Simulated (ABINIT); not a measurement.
Here is an ABINIT 10.8.3 (patched build) calculation.

File run.abi:

```
# Datasets: ground state, then fixed potential
ndtset 2

# Pseudopotentials
pp_dirpath "./"
pseudos "Zr.LDA_PW-JTH.xml, Se.LDA_PW-JTH.xml, S.LDA_PW-JTH.xml"

# Structure
acell 3*1.0
rprim
     7.0865180069     0.0000000000     0.0000000000
    -3.5432590034     6.1371046182     0.0000000000
     0.0000000000     0.0000000000    11.7821039261
ntypat 3
znucl 40 34 16
natom 3
typat 1 2 3
xred
     0.0000000000     0.0000000000     0.0125095500
     0.6666666667     0.3333333333     0.7533784300
     0.3333333333     0.6666666667     0.2341120300

# Plane-wave basis
ecut 20.0
pawecutdg 40.0

# Exchange and correlation
ixc 7

# Bands and occupations
occopt 3
tsmear 0.00183747

# SCF cycle
nstep 100

# Output
iomode 3
prtwf 0
prteig 0
prtebands 0
prtden1 1

# Dataset 1
kptopt1 1
ngkpt1 8 8 5
nshiftk1 1
shiftk1 0.0 0.0 0.0
nband1 16
tolvrs1 1.0e-9

# Dataset 2: bands along G-M-K-G-A-L-H-A
iscf2 -2
getden2 1
nband2 22
nbdbuf2 4
tolwfr2 1.0e-11
kptopt2 -7
ndivsm2 5
prteig2 1
kptbounds2
     0.0000000000     0.0000000000     0.0000000000
     0.5000000000     0.0000000000     0.0000000000
     0.3333333333     0.3333333333     0.0000000000
     0.0000000000     0.0000000000     0.0000000000
     0.0000000000     0.0000000000     0.5000000000
     0.5000000000     0.0000000000     0.5000000000
     0.3333333333     0.3333333333     0.5000000000
     0.0000000000     0.0000000000     0.5000000000
```

Potentials or basis: JTH PAW LDA v2.0.

The run is started by

```console
$ abinit run.abi > log 2>&1
```

Question: Predict the pressure.

Answer: -4.5 GPa.

Question: Estimate the band gap on the k mesh.

Answer: 0.61 eV, indirect (least direct gap 1.18 eV).

Stress tensor (GPa, compression positive):
```
-5.02  0.00  0.00
 0.00 -5.02  0.00
 0.00  0.00 -3.45
```

A run of the LDA band structure behind this (3 atoms in its input) needed 85 s of wall time on one thread of Intel Xeon Platinum 8488C (Sapphire Rapids). The host was shared, so the time is rough.
